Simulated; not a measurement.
MgF2:

```xyz
3
Lattice="3.2449 0.0000 0.0000 0.0000 1.4154 3.4956 0.0000 -1.4154 3.4956" Properties=species:S:1:pos:R:3 pbc="T T T"
Mg    1.6224    0.0000    6.9012
F     1.6224    0.0000    4.8947
F     0.0000    0.0000    3.0605
```

The cell comes from a database or a generator and needn't be the stable form of this composition.

- Program: an electronic-structure code
- Task: single point
- Functional: PBE
- Potentials or basis: built-in PAW
- Cutoff: 420 eV (not typed: the program's choice for these potentials)
- k mesh: 8 × 10 × 10
- Occupations: fermi-dirac, width 0.05 eV
- Spin: no spin polarisation

On this cell: pressure 0.2 GPa; largest force 0.044 eV/Å; band gap on the k mesh 5.62 eV, indirect (least direct gap 6.16 eV).

The same run follows on a disturbed copy (atoms moved at random, drawn with an rms of 0.05 Å):

```xyz
3
Lattice="3.2449 0.0000 0.0000 0.0000 1.4154 3.4956 0.0000 -1.4154 3.4956" Properties=species:S:1:pos:R:3 pbc="T T T"
Mg    1.6709    0.0499    6.8711
F     1.6084    0.0089    4.8796
F    -0.0188   -0.0146    3.0442
```

Task: What does the disturbed cell give?

Result: The energy moves by +2.7 meV/atom; pressure 0.5 GPa; largest force 0.228 eV/Å; band gap on the k mesh 5.63 eV, indirect (least direct gap 6.16 eV).

Forces in eV/Å, atoms in the order of the input:
```
Mg  -0.085 -0.167  0.131
F    0.006  0.085 -0.068
F    0.079  0.081 -0.063
```

Stress tensor (GPa, compression positive):
```
 0.56  0.42 -0.07
 0.42  0.63  0.98
-0.07  0.98  0.35
```

A k mesh can miss the band edges.

Timing: of two timed runs behind this (PBE single point; inputs of 3 atoms), the shorter took 3.9 s of wall time and the longer 8.7 s, on 2 threads of Arm Neoverse V1. Launch command: `dft run input.yaml --threads 2 --pin off --max-ram 5120MiB --backend cpu --events-out ev --progress --plain --runs-dir out`. The hosts were shared, and the program was a development build.
